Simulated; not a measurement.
**Cu3Au: pressure against volume**

The task here is to estimate one member of a computed series from the others.

Program: an electronic-structure code. Level of theory: DFT LDA, scalar-relativistic. These are calculated values, not measurements.

### The structure to begin with

The structure is cubic, space group Pm-3m (No. 221). The conventional cell has a = 3.740 Å, b = 3.740 Å, c = 3.740 Å, α = 90.00°, β = 90.00°, γ = 90.00°. Cu (site symmetry 4/mmm) has 8 Cu at 2.64 Å and 4 Au at 2.64 Å in its first shell of neighbours. Au (site symmetry m-3m) is surrounded by 12 Cu at 2.64 Å.

Coordinates:

```cif
data_structure
_symmetry_space_group_name_H-M 'P 1'
_symmetry_Int_Tables_number 1
_cell_length_a 3.7400
_cell_length_b 3.7400
_cell_length_c 3.7400
_cell_angle_alpha 90.000
_cell_angle_beta 90.000
_cell_angle_gamma 90.000
_cell_volume 52.31
loop_
_atom_site_label
_atom_site_type_symbol
_atom_site_fract_x
_atom_site_fract_y
_atom_site_fract_z
_atom_site_occupancy
Cu1 Cu 0.00000 0.50000 0.50000 1
Cu2 Cu 0.50000 0.00000 0.50000 1
Cu3 Cu 0.50000 0.50000 0.00000 1
Au1 Au 0.00000 0.00000 0.00000 1
```

Atoms are numbered in the order of the input: Cu1, Cu2, Cu3, Au4.

Set-up of the first run:

input.yaml reads:

```yaml
crystal:
  lattice:
    - [3.6894532632, 0.0, 0.0]
    - [0.0, 3.6894532632, 0.0]
    - [0.0, 0.0, 3.6894532632]
  atoms:
    - { symbol: Cu, position: [0.0, 0.5, 0.5] }
    - { symbol: Cu, position: [0.5, 0.0, 0.5] }
    - { symbol: Cu, position: [0.5, 0.5, 0.0] }
    - { symbol: Au, position: [0.0, 0.0, 0.0] }
kpoints:
  mp_grid: { grid: [9, 9, 9] }
  band_path:
    path:
      - [0.0, 0.0, 0.0]
      - [0.0, 0.5, 0.0]
      - [0.5, 0.5, 0.0]
      - [0.0, 0.0, 0.0]
      - [0.5, 0.5, 0.5]
      - [0.0, 0.5, 0.0]
      - [0.5, 0.5, 0.5]
      - [0.5, 0.5, 0.0]
    npoints: 5
scf:
  occupations: { method: fermi_dirac, width: 0.08 }
hamiltonian:
  xc: lda
  pseudopotentials: { kind: all_electron, lapw: { basis_error: 0.001 } }
output:
  forces: true
  stress: true
  eigenvalues: true
```

Started as:

```sh
dft run input.yaml --threads 1 --pin off --max-ram 4096MiB --backend cpu --events-out ev --progress --plain --runs-dir out
```

Steps of the session up to this table: Volume × 0.96, LAPW; Volume × 0.96, PAW; Volume × 0.96, crystal datasets; Volume × 0.99, LAPW; Volume × 0.99, PAW; Volume × 0.99, crystal datasets; Volume × 1.02, LAPW; Volume × 1.02, PAW; Volume × 1.02, crystal datasets; Volume × 1.06, LAPW; Volume × 1.06, PAW; Volume × 1.06, crystal datasets.

One of the session's tables, all rows but one given; the rest of the session is left out.

| method | volume (Å³/atom) | pressure (GPa) |
| --- | --- | --- |
| LAPW | 12.555 | -2.63 |
| LAPW | 12.948 | -7.66 |
| LAPW | 13.340 | -11.78 |
| LAPW | 13.863 | -16.13 |
| PAW | 12.555 | ? |
| PAW | 12.948 | -7.64 |
| PAW | 13.340 | -11.77 |
| PAW | 13.863 | -16.12 |
| crystal datasets | 12.555 | -2.63 |
| crystal datasets | 12.948 | -7.66 |
| crystal datasets | 13.340 | -11.78 |
| crystal datasets | 13.863 | -16.13 |

**Question.** Estimate the row for PAW, 12.555.

The run gave: pressure (GPa): -2.60. In the column «pressure (GPa)» it is the highest.

Caveats from the session: Warnings in the runs' records: gradients without spin orbit, crystal datasets made.

Cost: 12 timed runs behind this (inputs of 4 atoms) needed 7.3 to 86 s of wall time each (median 25 s), on one thread of Arm Neoverse V1. The hosts were shared, so the times are rough. The program was a development build.
